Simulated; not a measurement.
**YbS: the effect of functional**

The system is YbS.

```
CELL_PARAMETERS angstrom
0.00000 2.83850 2.83850
2.83850 0.00000 2.83850
2.83850 2.83850 0.00000
ATOMIC_POSITIONS crystal
Yb 0.50000 0.50000 0.50000
S 0.00000 0.00000 0.00000
```

Alike in all runs:

- Program: an electronic-structure code
- Task: band structure
- Potentials or basis: all-electron LAPW, scalar-relativistic
- Basis error allowed: 0.001 eV/atom
- k mesh: 8 × 8 × 8
- Occupations: fermi-dirac, width 0.05 eV
- Spin: collinear spin, ferromagnetic start
- Starting moments: [1.0, 0.0] μB

```csv
functional,cutoff,pressure (GPa)
PBEsol,230 eV (chosen from the basis error),-6.3
LDA,230 eV (chosen from the basis error),?
r2SCAN,229 eV (chosen from the basis error),-3.7
```

Problem. What does the run with functional LDA give?

Solution. Pressure -8.7 GPa.

Caveats: an open f shell can end in a state above the lowest; the starting moments weren't kept.

Wall time of the runs with 2 atoms in the input: LDA band structure, 30 s; PBEsol band structure, 33 s; r2SCAN band structure, 43 s. They ran on 2 threads of Arm Neoverse V1. The times give a sense of scale, and aren't a controlled comparison. The hosts were shared, and the program was a development build.
